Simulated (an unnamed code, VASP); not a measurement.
# GeSe: VASP beside the unnamed code

INCAR

```
SYSTEM = GeSe
PREC = Accurate
ENCUT = 520
EDIFF = 1E-6
ISMEAR = 0
SIGMA = 0.01
LREAL = .FALSE.
LASPH = .TRUE.
NELM = 100
ALGO = Normal
ISIF = 2
LWAVE = .FALSE.
LCHARG = .FALSE.
GGA = PE
NBANDS = 17
```

The input KPOINTS:

```
Automatic mesh
0
G
  5 5 5
  0 0 0
```

Contents of POSCAR:

```
GeSe
1.0
    0.0000000000      2.8084540000      2.8084540000
    2.8084540000      0.0000000000      2.8084540000
    2.8084540000      2.8084540000      0.0000000000
Ge Se
1 1
Direct
    0.0000000000      0.0000000000      0.0000000000
    0.5000000000      0.5000000000      0.5000000000
```

Input for the unnamed code:

```yaml
crystal:
  lattice:
    - [0.0, 2.808454, 2.808454]
    - [2.808454, 0.0, 2.808454]
    - [2.808454, 2.808454, 0.0]
  atoms:
    - { symbol: Ge, position: [0.0, 0.0, 0.0] }
    - { symbol: Se, position: [0.5, 0.5, 0.5] }
basis:
  ecutwfc: 550.0
kpoints:
  mp_grid:
    grid: [5, 5, 5]
hamiltonian:
  xc: pbe
scf:
  occupations:
    method: fixed
output:
  stress: true
```

Measurements of this composition are mostly on another form, of space group No. 62.

Alike in both runs: task single point; functional PBE; k mesh 5 × 5 × 5; no spin polarisation.

|  | VASP | unnamed code |
| --- | --- | --- |
| version | VASP 6.6.1 | unnamed code |
| potentials or method | VASP PAW PBE potentials, release 64 (Ge_d, Se) | plane waves, PAW |
| plane-wave cutoff (eV) | 520 | 550 |
| occupations | gaussian, width 0.01 eV | fixed |
| valence electrons in the cell | 20 | 30 |

```tsv
	VASP	unnamed code	unnamed code less VASP
pressure (GPa)	1.4	1.4	0.00
```

The two sets of potentials don't hold the same shells in valence.
